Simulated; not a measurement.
Free-standing chains of the atoms of ScBi, named by their start (strip: triangular double chain, ladder: square double chain); atoms and period are relaxed, and energies count from relaxed bulk ScBi (Fm-3m, 27.43 Å³/atom, gap on the mesh 0.00 eV).

All numbers below come from DFT PBE, scalar-relativistic, plane waves, PAW.

Cutoff 420 eV, Gaussian smearing of 0.05 eV, energies at zero smearing, symmetry of each start kept, collinear spin where a moment is listed.

```csv
start,atoms,k mesh,excess energy (eV per host atom),period (Å),gap on the mesh (eV),highest filled level or Fermi level under vacuum (eV)
linear chain,2,1×1×12,1.887,5.458,0.78,4.24
dimerised chain,2,1×1×12,1.887,5.458,0.78,4.24
zigzag chain,2,1×1×13,1.753,4.043,0.34,-
ladder chain,4,1×1×12,1.026,5.460,0.63,-
strip chain,2,1×1×22,1.660,3.070,0.35,-
```

Zero in every row: size of the moment (μB per cell).

Spin-orbit coupling is left out, which matters for the bands of heavy elements. An odd mesh misses points on the zone edge, so a gap read on it can be too wide.

Each run keeps its start's symmetry and one magnetic start, so lower states can exist. Rows stand on unlike meshes and boxes, so starts that end alike can differ by a few hundredths of an eV per atom.

Cost: 5 runs of about 8.7 core-minutes in all, on Intel Xeon Platinum 8488C (Sapphire Rapids) (shared hosts).